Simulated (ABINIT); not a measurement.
Runs of ABINIT 10.8.3 (patched build) on Cu3N. It takes space group Pm-3m (No. 221, cubic). Conventional cell: a = 3.807 Å, b = 3.807 Å, c = 3.807 Å, α = 90.00°, β = 90.00°, γ = 90.00°. Cu (site symmetry 4/mmm) has 2 N at 1.90 Å as nearest neighbours. Around N (site symmetry m-3m) lie 6 Cu at 1.90 Å. 

| task | level | potentials or basis | k mesh | mesh quality | gap on the mesh (eV) |
| --- | --- | --- | --- | --- | --- |
| band structure | AM05 | JTH PAW PBE v2.0 | 7 × 7 × 7 | not flagged | 0.96 |
| single point | PBEsol | JTH PAW PBE v2.0 | 3 × 3 × 3 | coarse | 1.60 |
| single point | PBE | JTH PAW PBE v2.0 | 4 × 4 × 4 | not flagged | 0.14 |
| band structure | LDA | JTH PAW LDA v2.0 | 7 × 7 × 7 | not flagged | (a) |
| band structure | PBE | JTH PAW PBE v2.0 | 7 × 7 × 7 | not flagged | 0.96 |

Alike in all rows: no spin polarisation; cell as given; cutoff (eV) 680; smearing fermi-dirac 0.05 eV.

Question: Estimate the missing entries.

Answer: (a) 0.98.

Caveats: some runs use coarse meshes; an odd mesh through Γ misses points on the zone boundary, where band edges often lie (some runs).

Wall times with 4 atoms in the input: PBEsol single point, 35 s; PBE single point, 44 s; AM05 band structure, 3.1 min; LDA band structure, 3.3 min; PBE band structure, 3.4 min. They ran on one thread of Arm Neoverse V1. The times give a sense of scale, and aren't a controlled comparison. The hosts were shared with other jobs, which can slow a run.
